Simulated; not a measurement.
Ga2Cu:

```
Ga Cu
1.0
     2.83000    0.00000    0.00000
     0.00000    2.83000    0.00000
     0.00000    0.00000    5.83900
Ga Cu
2 1
Direct
  0.50000 0.50000 0.70500
  0.50000 0.50000 0.29500
  0.00000 0.00000 0.00000
```

```yaml
Program: an electronic-structure code
Task: single point
Functional: PBE
Potentials_or_basis: all-electron LAPW, scalar-relativistic
Cutoff: 340 eV (chosen from the basis error)
Basis_error_allowed: 0.001 eV/atom
k_mesh: 9 × 9 × 5
Occupations: fermi-dirac, width 0.05 eV
Spin: no spin polarisation
```

On this cell: pressure 1.3 GPa; largest force 0.936 eV/Å; band gap on the k mesh none (metal or under the smearing width).

The same run follows on a disturbed copy (atoms moved at random, drawn with an rms of 0.05 Å):

```
Ga Cu
1.0
     2.83000    0.00000    0.00000
     0.00000    2.83000    0.00000
     0.00000    0.00000    5.83900
Ga Cu
2 1
Direct
  0.50255 0.49491 0.70739
  0.51558 0.50447 0.29534
  0.98466 0.98932 0.99614
```

Question: What does the disturbed cell give?

Answer: The energy (extrapolated to zero smearing) moves by -0.4 meV/atom; pressure 1.4 GPa; largest force 0.881 eV/Å; band gap on the k mesh none (metal or under the smearing width).

Forces in eV/Å, atoms in the order of the input:
```
Ga  -0.090 -0.036  0.744
Ga  -0.082 -0.037 -0.877
Cu   0.173  0.073  0.133
```

Stress tensor (GPa, compression positive):
```
 0.68  0.07 -0.14
 0.07  0.73 -0.15
-0.14 -0.15  2.90
```

Timing: of two timed runs behind this (PBE single point; inputs of 3 atoms), the shorter needed 48 s of wall time and the longer 4.9 min, on 2 threads of Intel Xeon at 2.5 GHz (Skylake/Cascade Lake). Launch command: `dft run input.yaml --threads 2 --pin off --max-ram 6144MiB --backend cpu --events-out ev --progress --plain --runs-dir out`. The hosts were shared, and the program was a development build.
